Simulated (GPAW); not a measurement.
A run of GPAW 26.7.0 is set up as follows.

The input run.py:

```python
from ase.dft.bandgap import bandgap
from ase.io import read, write
from ase.units import GPa
from gpaw import GPAW, PW

atoms = read('Cr.xyz')
atoms.set_initial_magnetic_moments([2.16, -0.29])

calc = GPAW(mode=PW(600),
            xc='LDA',
            kpts={'size': (11, 11, 6), 'gamma': True},
            occupations={'name': 'fermi-dirac', 'width': 0.05},
            nbands=17,
            convergence={'density': 1e-05, 'energy': 1e-05},
            maxiter=150,
            txt='gpaw.txt')
atoms.calc = calc
energy = atoms.get_potential_energy()
forces = atoms.get_forces()
stress = atoms.get_stress()
calc.write('gs.gpw')
write('result.traj', atoms)
print(f'Energy: {energy:.6f} eV')
print('Forces (eV/A):')
print(forces.round(4))
print('Stress (GPa):', (stress / GPa).round(3))
print('Moments:', calc.get_magnetic_moments().round(3))
print('Fermi level:', round(calc.get_fermi_level(), 4), 'eV')
print(f'Gap: {bandgap(calc)[0]:.4f} eV, direct: {bandgap(calc, direct=True)[0]:.4f} eV')
```

Contents of Cr.xyz:

```xyz
2
Lattice="2.7140000000 0.0000000000 0.0000000000 -1.3570000000 2.3503929459 0.0000000000 0.0000000000 0.0000000000 4.4100000000" Properties=species:S:1:pos:R:3 pbc="T T T"
Cr     1.3570000001      0.7834643152      3.3075000000
Cr    -0.0000000001      1.5669286307      1.1025000000
```

Potentials or basis: the program's PAW data sets (release 1.2.1) made for this functional, pw.

Run with:

```console
$ OMP_NUM_THREADS=1 python run.py
```

(1) Predict the pressure.

(2) Estimate the band gap on the k mesh.

(3) What does it give for the net moment?

(4) Estimate the site moments.

## Answers

(1) -39.0 GPa.

(2) none (metal or under the smearing width).

(3) 1.33 μB per cell.

(4) Cr +0.58 μB.

Caveat: the pressure on the cell as given is tens of GPa.

The LDA single point behind this (2 atoms in its input) took 2.4 min (wall time) on one thread of Arm Neoverse N1. The host was shared, so the time is rough.
